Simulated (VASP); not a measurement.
Crystal: ScAs.

```
Sc As
1.0
     0.00000    2.73200    2.73200
     2.73200    0.00000    2.73200
     2.73200    2.73200    0.00000
Sc As
1 1
Direct
  0.00000 0.00000 0.00000
  0.50000 0.50000 0.50000
```

```yaml
Program: VASP 6.6.1
Task: relaxation of cell and atoms
Functional: PBEsol
Potentials_or_basis: VASP PAW PBE potentials, release 64 (Sc_sv, As)
Cutoff: 520 eV
k_mesh: 8 × 8 × 8
Occupations: gaussian, width 0.1 eV
Spin: no spin polarisation
```

At the start: pressure -2.2 GPa; volume 20.39 Å³/atom.

How do energy, volume and symmetry change on relaxing?

Over 3 steps the energy falls by 3.6 meV/atom and the volume is 19.88 Å³/atom (-2.5 %); space group Fm-3m (No. 225, to 0.05 Å).

Step by step:
```tsv
step	energy change (eV)	largest force (eV/Å)	pressure (GPa)	volume (Å³)
1	0.0000	0.0000	-2.22	40.78
2	-0.0042	0.0000	1.53	39.13
3	-0.0072	0.0000	0.00	39.77
```

Final structure:
```yaml
crystal:
  lattice:
    - [0.00000, 2.70913, 2.70913]
    - [2.70913, 0.00000, 2.70913]
    - [2.70913, 2.70913, 0.00000]
  atoms:
    - { symbol: Sc, position: [0.00000, 0.00000, 0.00000] }
    - { symbol: As, position: [0.50000, 0.50000, 0.50000] }
```

Caveat: the PAW data sets were made with another functional, which shifts forces and pressure a little.

Cost: the PBEsol cell relaxation behind this (2 atoms in its input) took 1.9 min on one MPI rank of AMD EPYC 7R43 (Zen 3). Launch command: `mpirun -np 1 vasp_std > vasp.out`. The host was shared with other jobs, which can slow a run.
